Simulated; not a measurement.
The system is SiO2.

```
Si O
1.0
     5.06052    0.00000    0.00000
    -2.53026    4.38254    0.00000
     0.00000    0.00000    5.54135
Si O
3 6
Direct
  0.50000 0.00000 0.00000
  0.50000 0.50000 0.66667
  0.00000 0.50000 0.33333
  0.20861 0.79139 0.16667
  0.20861 0.41721 0.50000
  0.41721 0.20861 0.83333
  0.79139 0.20861 0.16667
  0.79139 0.58279 0.50000
  0.58279 0.79139 0.83333
```

The cell comes from a database or a generator and needn't be the stable form of this composition.

Base run:

- Program: an electronic-structure code
- Functional: PBE0
- Potentials or basis: built-in PAW
- Cutoff: 420 eV
- Density cutoff: 1680 eV
- k mesh: 4 × 4 × 4
- Occupations: fermi-dirac, width 0.05 eV
- Spin: no spin polarisation

Its results: band gap on the k mesh 8.27 eV, indirect (least direct gap 8.47 eV); largest force 0.022 eV/Å.

**Question.** The run is repeated on the same cell with these changes: functional from PBE0 to HSE06. What comes out?

**Answer.** Band gap on the k mesh 7.51 eV, indirect (least direct gap 7.70 eV); largest force 0.017 eV/Å.

Caveats: the PAW data sets come from PBE, with cores solved anew for the run's functional, which leaves a small shift of forces and pressure.

A k mesh can miss the band edges.

Not every run made on this cell is shown here.

Wall times with 9 atoms in the input: PBE0 single point, 20 s; HSE06 single point, 24 s. They ran on one NVIDIA H100 GPU, with 2 threads of AMD EPYC 7R13 (Zen 3). The times give a sense of scale, and aren't a controlled comparison. The hosts were shared, so the times are rough. The program was a development build.
